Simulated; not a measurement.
LiC₆: do energies and stresses tell the same story?

Computed with an electronic-structure code, DFT r2SCAN, scalar-relativistic, plane waves, PAW.

Settings: cutoff 500 eV, Γ-centred mesh 12×12×10 on the computed 7-atom cell, Gaussian smearing of 0.10 eV; no spin polarisation.

Relaxed cell: P6/mmm, a = 4.306 Å, b = 4.306 Å, c = 3.681 Å, α = 90.00°, β = 90.00°, γ = 120.00°, 7 atoms in the primitive cell. Whether it is the stable form of this composition wasn't checked.

Energies at zero smearing and pressures from the stress tensor, at volumes with shape and atoms relaxed:
| V (Å³/atom) | E − E(first) (meV/atom) | P (GPa) |
| --- | --- | --- |
| 7.432 | 0.00 | 11.83 |
| 7.685 | -15.42 | 7.86 |
| 7.938 | -25.14 | 4.67 |
| 8.192 | -30.38 | 2.13 |
| 8.445 | -32.02 | 0.02 |
| 8.698 | -30.61 | -1.77 |
| 8.952 | -26.56 | -3.31 |
| 9.290 | -17.66 | -5.01 |

Check P = −dE/dV between neighbouring volumes, and get the bulk modulus from the pressures alone.

With 1 eV/Å³ = 160.2 GPa:
```csv
middle V (Å³/atom),−ΔE/ΔV (GPa),mean P (GPa)
7.558,9.751,9.842
7.812,6.150,6.264
8.065,3.311,3.399
8.318,1.035,1.072
8.572,-0.890,-0.876
8.825,-2.558,-2.542
9.121,-4.222,-4.163
```

The two differ by 0.11 GPa at most. The mean of two end pressures misses the average over a step by about ΔV² P″/12, up to 0.08 GPa here; with that taken off 0.06 GPa remains. The stress is the derivative of the free energy, not of the energy at zero smearing, and with free energies 0.02 GPa remains. Around V = 8.445 Å³/atom, the two neighbours give B = −V ΔP/ΔV = 8.445 × 3.90 / 0.507 = 65.0 GPa, against B0 = 65.6 GPa from the Birch–Murnaghan fit of the energies.

Wall times with 7 atoms in the input, where recorded: r2SCAN fixed-volume relaxation (4 runs), 32 to 39 s each; r2SCAN cell relaxation, 36 s; r2SCAN single point, 46 s. They ran on 2 threads of Arm Neoverse V2. Launch command: `dft run input.yaml --threads 2 --pin off --max-ram 5120MiB --backend cpu --events-out ev --progress --plain --runs-dir out`. The times give a sense of scale, and aren't a controlled comparison. The hosts were shared, so the times are rough. The program was a development build.
